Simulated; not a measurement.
## Does AlGa3As4 in P-43m form from AlAs and GaAs?

Plane-wave DFT with scalar-relativistic PAW potentials, cutoff 420 eV, Γ-centred meshes chosen by cell and gap, Gaussian smearing with energies taken to zero width. Every cell was relaxed (cell and atoms) in a run of its own, within the symmetry of its start. Functional: PBEsol.

The ternary relaxed to P-43m, 8 atoms in the computed cell, a = 5.663 Å; sites (symmetry × multiplicity) Al -43m × 1, Ga -42.m × 3, As .3m × 4.

Total energies hold large constants for each element; a whole number of eV per atom of each element is taken off below, which cancels in a balanced reaction.

| compound | lowest structure computed | structures tried | V (Å³/atom) | gap on mesh (eV) | E (eV per formula unit, common shift removed) |
| --- | --- | --- | --- | --- | --- |
| AlGa3As4 | P-43m | 2 | 22.70 | 0.75 | -2.9960 |
| AlAs | F-43m | 2 | 22.86 | 1.34 | -0.4421 |
| GaAs | F-43m | 2 | 22.64 | 0.43 | -0.8589 |

Task: Balance the reaction and work out its energy at 0 K.

Result: The balance is AlAs + 3 GaAs → AlGa3As4. ΔE = 0.023 eV per formula unit, 2.9 meV/atom, and the volume changes by 0.0 %. This form of the ternary lies above these binaries, so at 0 K it is at best metastable, by at least this much: a few tens of meV per atom are within reach of entropy at synthesis temperatures (k_BT is 86 meV at 1000 K), though mixing entropy favours a disordered solid solution, not this ordered cell. Against the elements it is bound by 0.34 eV/atom, many times the size of this reaction energy: the binaries together are bound more strongly still, and stability is decided by the small difference. A lower form of a binary that wasn't tried would raise the value, and a lower form of the ternary would lower it.

Run times: 6 timed runs behind this needed 0.42 to 11 s of wall time each (median 5.5 s), on 4 threads of various AMD EPYC, Arm Neoverse and Intel Xeon processors (where recorded). Launch command of the longest: `dft run input.yaml --threads 4 --pin off --max-ram 12288MiB --backend cpu --events-out ev --progress --plain --runs-dir out`. Some hosts were shared, and the program was a development build.
